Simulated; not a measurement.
# GaP (F-43m): settings compared, part 2 of 3

### Step 3. Band structure, PBEsol0

Contents of input.yaml:

```yaml
crystal:
  lattice:
    - [0.0, 2.72525, 2.72525]
    - [2.72525, 0.0, 2.72525]
    - [2.72525, 2.72525, 0.0]
  atoms:
    - { symbol: Ga, position: [0.0, 0.0, 0.0] }
    - { symbol: P, position: [0.75, 0.75, 0.75] }
hamiltonian:
  xc: { exchange: pbesol, correlation: pbesol, exx: { coeff: 0.25 } }
  pseudopotentials: { kind: paw }
kpoints:
  mp_grid: { grid: [4, 4, 4] }
  band_path:
    path:
      - [[0.0, 0.0, 0.0], [0.5, 0.0, 0.5], [0.5, 0.25, 0.75], [0.375, 0.375, 0.75], [0.0, 0.0, 0.0], [0.5, 0.5, 0.5], [0.625, 0.25, 0.625], [0.5, 0.25, 0.75], [0.5, 0.5, 0.5], [0.375, 0.375, 0.75]]
      - [[0.625, 0.25, 0.625], [0.5, 0.0, 0.5]]
    npoints: 4
scf:
  occupations: { method: fermi_dirac, width: 0.05 }
  n_extra_bands: 6
output:
  forces: true
  stress: true
  eigenvalues: true
  fatbands: false
```

Potentials or basis: built-in PAW.

Started as:

```sh
dft run input.yaml --threads 2 --pin off --max-ram 5632MiB --backend cpu --events-out ev --progress --plain --runs-dir out
```

The log of the run:

```text
Warning: output.stress: scf.convergence.dr2_threshold = 1e-7 eV (the SCF's general default) is looser than the 2e-10 eV advised for a printed stress (1e-10 eV for each atom of the cell: 2). What an SCF threshold leaves in a stress goes as its square root, and in the free energy as the threshold itself, and one threshold admits the most on a small cell: of the crystals measured, under no hybrid functional and no lock of the moments, on runs that ended without the residual-converged pass, on stresses that held no estimate of that error, the worst erred by over 100 MPa in a component at 1e-7 eV an atom and by under 5 at 1e-10. Set scf.convergence.dr2_threshold to 2e-10 eV or tighter. The threshold is an SCF's pass mark: one that does not reach it within its budget of iterations ends unconverged, or closes short of it on a stop that the run arms, and scf.convergence.dr2_threshold's page says what that costs each kind of run
Warning: output.stress: scf.exx.energy_threshold = 1e-6 eV is looser than the 2e-8 eV advised for a stress under a hybrid functional (1e-8 eV for each atom of the cell: 2). Every SCF of the exchange loop can meet its threshold on dr2 while the loop round them stops early: no threshold on dr2 bounds what that leaves in the stress. Set scf.exx.energy_threshold to 2e-8 eV or tighter. The threshold is the loop's pass mark: a loop that does not reach it within its budget of cycles ends unconverged, and scf.exx.energy_threshold's page has the law
Warning: RAYON_NUM_THREADS=2 ignored (pool sized by the plan → 2); use --threads N
scf.n_extra_bands = 6 over 9 filled bands (N_el = 18.0): the run solves 15 bands
Engine: dft, x86_64-unknown-linux-gnu
Pseudopotentials: kind: paw
Pseudopotential: Ga, paw, valence charge 13, recommended cutoff 420 eV (normal), Ga.paw
Pseudopotential: P, paw, valence charge 5, recommended cutoff 420 eV (normal), P.paw
Functional definition: unnamed
  parameter a_1 = 0.25
  exchange = (1 - a_1)*pbe_x(mu = 0.12345679012345678) + a_1*exact_x
  correlation = pbe_c(beta = 0.046)
Crystal: 2 atoms, lattice volume = 40.481 Å³
Basis set: ecut = 420 eV, 749 PW (Γ), exchange–correlation on 54×54×54 points (8 copies of the dense FFT grid, shifted against one another)
Bands: 15, of which v1, the nominal top of the filled ones, is band 9 counted from 1 (8 counted from 0)
Symmetry: 24 space group operations
Space group: F-43m (ITA 216), of the structure as read, at distance tolerance 3.4e-5 Å
k-points: 8 of 64 (time reversal used)
[... 57 lines left out ...]
  E_paw        = -2488.994990  (= ΣΔE_a)
  E_vpaw       = -371.236998  (= ΣTr[D̂ρ^β])
  E_aug_tail   = -0.000108  (compensation charges beyond the density's cutoff)
  E_ewald      = -1312.644944
  E_core_change = 0.670832  (= ΣΔE_core)
  E_smearing   = -0.000000  (= −TS)
  E_closure    = -0.000000  (closes the sum)
  Σ components = -4501.130038   (vs F -4501.130038, Δ=0.00e0)
--- Forces (eV/Å), atoms counted from 1 ---
  atom   1  Ga    -0.00000000     0.00000000     0.00000000
  atom   2  P      0.00000000    -0.00000000     0.00000000
  max |Σ_I F_I| component: 1.67e-16 eV/Å
--- Stress (GPa, compression-positive) ---
       -1.224785       0.000000      -0.000000
        0.000000      -1.224785       0.000000
       -0.000000       0.000000      -1.224785
  P = ⅓ Tr σ = -1.2248 GPa (-12.248 kbar)
--- Band table (eV; the first three rows and the last of 8) ---
  k-point 0: bands = ["-10.9833", "-10.9833", "-10.9833", "-10.8820", "-10.8820", "-7.6324", "6.2372", "6.2372", "6.2372", "9.6729", "11.6610", "11.6610", "11.6610", "16.6329", "17.8132"]
  k-point 1: bands = ["-11.0113", "-10.9698", "-10.9698", "-10.8813", "-10.8813", "-6.7947", "1.9978", "5.5166", "5.5166", "9.9125", "12.5818", "12.5818", "14.2990", "16.9113", "16.9113"]
  k-point 2: bands = ["-11.0382", "-10.9599", "-10.9599", "-10.8768", "-10.8768", "-5.3814", "-1.1249", "4.9987", "4.9987", "9.3770", "12.5113", "12.5113", "16.0553", "19.0067", "19.8898"]
  k-point 7: bands = ["-11.0541", "-10.9486", "-10.9274", "-10.8969", "-10.8747", "-4.2916", "-0.9633", "2.2665", "2.4689", "12.3811", "12.9155", "13.9017", "14.0278", "19.9050", "20.1830"]
```

Run time: 2 min. Hardware: 2 threads of Intel Xeon at 2.50GHz (Skylake/Cascade Lake), shared host; peak memory 0.59 GiB.

What came out:

- Free energy: -4501.1300 eV
- Pressure: -1.2 GPa
- Band gap on the k mesh: 2.88 eV, indirect (least direct gap 3.44 eV)
- Band gap along the path: 2.88 eV, indirect (least direct gap 3.44 eV)

Levels at the corners of the path, in eV from the valence-band top:
| point | band 6 | band 7 | band 8 | band 9 | band 10 | band 11 | band 12 | band 13 |
| --- | --- | --- | --- | --- | --- | --- | --- | --- |
| Γ | -13.87 | 0.00 | 0.00 | 0.00 | 3.44 | 5.42 | 5.42 | 5.42 |
| X | -10.62 | -7.45 | -2.98 | -2.98 | 2.88 | 3.19 | 12.75 | 12.75 |
| W | -10.53 | -7.20 | -3.97 | -3.77 | 6.14 | 6.68 | 7.66 | 7.79 |
| K | -10.66 | -7.20 | -4.38 | -2.51 | 3.52 | 6.41 | 10.10 | 10.16 |
| Γ | -13.87 | 0.00 | 0.00 | 0.00 | 3.44 | 5.42 | 5.42 | 5.42 |
| L | -11.62 | -7.36 | -1.24 | -1.24 | 3.14 | 6.27 | 6.27 | 9.82 |
| U | -10.66 | -7.20 | -4.38 | -2.51 | 3.52 | 6.41 | 10.10 | 10.16 |
| W | -10.53 | -7.20 | -3.97 | -3.77 | 6.14 | 6.68 | 7.66 | 7.79 |
| L | -11.62 | -7.36 | -1.24 | -1.24 | 3.14 | 6.27 | 6.27 | 9.82 |
| K | -10.66 | -7.20 | -4.38 | -2.51 | 3.52 | 6.41 | 10.10 | 10.16 |
| U | -10.66 | -7.20 | -4.38 | -2.51 | 3.52 | 6.41 | 10.10 | 10.16 |
| X | -10.62 | -7.45 | -2.98 | -2.98 | 2.88 | 3.19 | 12.75 | 12.75 |

Caveat: the k mesh is coarse (spacing up to 0.50 Å⁻¹), so the values aren't converged, least of all with exact exchange; the PAW data sets come from PBE, with cores solved anew for the run's functional, which leaves a small shift of forces and pressure; the thresholds are loose for stress.

### Step 4. Born charges and dielectric tensor, LDA

Contents of input.yaml:

```yaml
crystal:
  lattice:
    - [0.0, 2.72525, 2.72525]
    - [2.72525, 0.0, 2.72525]
    - [2.72525, 2.72525, 0.0]
  atoms:
    - { symbol: Ga, position: [0.0, 0.0, 0.0] }
    - { symbol: P, position: [0.75, 0.75, 0.75] }
hamiltonian:
  xc: lda
  pseudopotentials: { kind: paw }
kpoints:
  mp_grid: { grid: [8, 8, 8] }
scf:
  occupations: { method: fixed }
output:
  eigenvalues: true
dielectric:
  method: response
```

Potentials or basis: built-in PAW.

Started as:

```sh
dft run input.yaml --threads 2 --pin off --max-ram 5632MiB --backend cpu --events-out ev --progress --plain --runs-dir out
```

The log of the run:

```text
Warning: RAYON_NUM_THREADS=2 ignored (pool sized by the plan → 2); use --threads N
Engine: dft, x86_64-unknown-linux-gnu
Pseudopotentials: kind: paw
Pseudopotential: Ga, paw, valence charge 13, recommended cutoff 420 eV (normal), Ga.paw
Pseudopotential: P, paw, valence charge 5, recommended cutoff 420 eV (normal), P.paw
Functional definition: SPW92
  exchange = slater_x
  correlation = pw_c
Crystal: 2 atoms, lattice volume = 40.481 Å³
Basis set: ecut = 420 eV, 749 PW (Γ), exchange–correlation on 54×54×54 points (8 copies of the dense FFT grid, shifted against one another)
Bands: 13, of which v1, the nominal top of the filled ones, is band 9 counted from 1 (8 counted from 0)
Symmetry: 24 space group operations
k-points: 95 of 512 (irreducible under 4 space group operations, time reversal used)
Non-local potential: Ga, projectors of the file, l = 0: 2, l = 1: 2, l = 2: 3, l = 3: 1
Non-local potential: P, projectors of the file, l = 0: 2, l = 1: 2, l = 2: 2
PAW form: soft (Blöchl's): semilocal exchange-correlation on the pseudo side does not see the compensation charge
PAW frozen core: Ga, regenerated for the run's functional, and the local potential with it (the file was generated under x = pbe(κ = 0.804, μ = 0.2195149727645171), c = pbe(β = 0.06672455060314922))
PAW frozen core: P, regenerated for the run's functional, and the local potential with it (the file was generated under x = pbe(κ = 0.804, μ = 0.2195149727645171), c = pbe(β = 0.06672455060314922))
PAW one-centre angular grid: Ga, 590 points (default); XC on 64 Gauss nodes
PAW one-centre angular grid: P, 110 points (default); XC on 64 Gauss nodes
Initial density: superposition of atomic densities (neutral atoms: chi_scale 0, normalization atom), corrected by the library's trained network
Initial wavefunctions: pseudopotential atomic-orbital guess
Functional: x = slater, c = lda
SCF iter   1: F=—  HF=-4433.760229 eV  |F-HF|=—  |Δ(HF+E_count)|=         —  Δρ=6.36e-3  dr2=1.69e-2  ethr=1.77e-3  ⟨swp⟩=5.0  Hψ=6524  notcnv=0  defer=168
[... 34 lines left out ...]
  E_hartree    = 1017.403829
  E_xc         = -130.095639
  E_vxc        = -119.630115  (∫ρ·V_xc dr)
  E_paw        = -2452.971020  (= ΣΔE_a)
  E_vpaw       = -422.334020  (= ΣTr[D̂ρ^β])
  E_aug_tail   = -0.000116  (compensation charges beyond the density's cutoff)
  E_ewald      = -1312.644944
  E_core_change = 1.845831  (= ΣΔE_core)
  E_smearing   = -0.000000  (= −TS)
  E_closure    = 0.000000  (closes the sum)
  Σ components = -4433.754007   (vs F -4433.754007, Δ=0.00e0)
--- Band table (eV; the first three rows and the last of 95) ---
  k-point 0: bands = ["-7.8418", "-7.8418", "-7.8418", "-7.7436", "-7.7436", "-5.6783", "6.8411", "6.8411", "6.8411", "8.4498", "10.6273", "10.6273", "10.6273"]
  k-point 1: bands = ["-7.8545", "-7.8372", "-7.8372", "-7.7436", "-7.7436", "-5.4762", "5.1631", "6.6070", "6.6070", "9.1204", "10.9795", "10.9795", "11.1779"]
  k-point 2: bands = ["-7.8827", "-7.8273", "-7.8273", "-7.7424", "-7.7424", "-4.9014", "2.9037", "6.1692", "6.1692", "8.8286", "11.4878", "11.4878", "13.0179"]
  k-point 94: bands = ["-7.9346", "-7.8043", "-7.7827", "-7.7589", "-7.7349", "-2.5836", "0.1961", "3.2200", "3.3672", "11.4297", "11.6027", "12.7992", "12.8415"]
--- Dielectric response (ions clamped): 3 representative field directions + reference, inside a basis on a mesh of 1000 k-points (Σ response iterations 15) ---
  ε∞ (high-frequency dielectric tensor):
       10.917362    -0.000000     0.000000
       -0.000000    10.917362     0.000000
        0.000000     0.000000    10.917362
  Born effective charges Z* (e; rows j = field, columns β = displacement):
    site 0:
         2.10154   -0.00000    0.00000
         0.00000    2.10154    0.00000
        -0.00000    0.00000    2.10154
    site 1:
        -2.10154    0.00000   -0.00000
        -0.00000   -2.10154   -0.00000
         0.00000   -0.00000   -2.10154
  Z* charge neutrality: 1.229e-4 e pre-enforcement
  solved inside a basis spanned on kpoints, on 10×10×10 k-points transformed towards the longest dipole: ε∞ is read to err by 3.0e-2, Z* by 1.4e-2 e (field_mesh: kpoints solves on kpoints); Z* is corrected for what the basis lacks
```

It took 47 s on 2 threads of Intel Xeon at 2.50GHz (Skylake/Cascade Lake), shared host; peak memory 0.53 GiB.

What came out:

- Free energy: -4433.7540 eV
- Band gap on the k mesh: 1.49 eV, indirect (least direct gap 1.61 eV)
- Electronic dielectric tensor (diagonal): 10.92
- Born charges (mean of the diagonal): Ga +2.10; P -2.10 e

Electronic dielectric tensor:
```
10.92  0.00  0.00
 0.00 10.92  0.00
 0.00  0.00 10.92
```

Born effective charge tensors (e):
atom 1, Ga
```
2.10 0.00 0.00
0.00 2.10 0.00
0.00 0.00 2.10
```
atom 2, P
```
-2.10  0.00  0.00
 0.00 -2.10  0.00
 0.00  0.00 -2.10
```

Caveat: the PAW data sets come from PBE, with cores solved anew for the run's functional, which leaves a small shift of forces and pressure.

(Part 2 of 3 ends here.)
